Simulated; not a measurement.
Crystal: CsI.

```
Cs I
1.0
     4.56670    0.00000    0.00000
     0.00000    4.56670    0.00000
     0.00000    0.00000    4.56670
Cs I
1 1
Direct
  0.00441 0.98490 0.03967
  0.50159 0.46143 0.49359
```

The cell isn't the ideal one: atoms moved at random, drawn with an rms of 0.15 Å.

| Quantity | Value |
| --- | --- |
| Program | unnamed code |
| Task | relaxation of the atoms |
| Functional | HSEsol |
| Potentials or basis | built-in PAW |
| Cutoff | 420 eV (not typed: the program's choice for these potentials) |
| k mesh | 4 × 4 × 4 |
| Occupations | fermi-dirac, width 0.1 eV |
| Spin | no spin polarisation |

At the start: volume 47.62 Å³/atom.

Where does the relaxation end?

Over 4 steps the energy falls by 9.7 meV/atom; space group Pm-3m (No. 221, to 0.05 Å).

The path:
```
step  energy change (eV)  largest force (eV/Å)
   1              0.0000                0.1701
   2             -0.0101                0.1143
   3             -0.0193                0.0080
   4             -0.0193                0.0080
```

Final structure:
```yaml
crystal:
  lattice:
    - [4.56670, 0.00000, 0.00000]
    - [0.00000, 4.56670, 0.00000]
    - [0.00000, 0.00000, 4.56670]
  atoms:
    - { symbol: Cs, position: [0.00307, 0.97378, 0.01779] }
    - { symbol: I, position: [0.50293, 0.47255, 0.51547] }
```

Caveat: the PAW data sets come from PBE, with cores solved anew for the run's functional, which leaves a small shift of forces and pressure; the thresholds are loose for stress.

Run time: the HSEsol relaxation behind this (2 atoms in its input) took 3.4 min of wall time on 2 threads of Arm Neoverse V1, with a peak memory of 2.3 GiB. Launch command: `dft run input.yaml --threads 2 --pin off --max-ram 5632MiB --backend cpu --events-out ev --progress --plain --runs-dir out`. The host was shared, so the time is rough. The program was a development build.
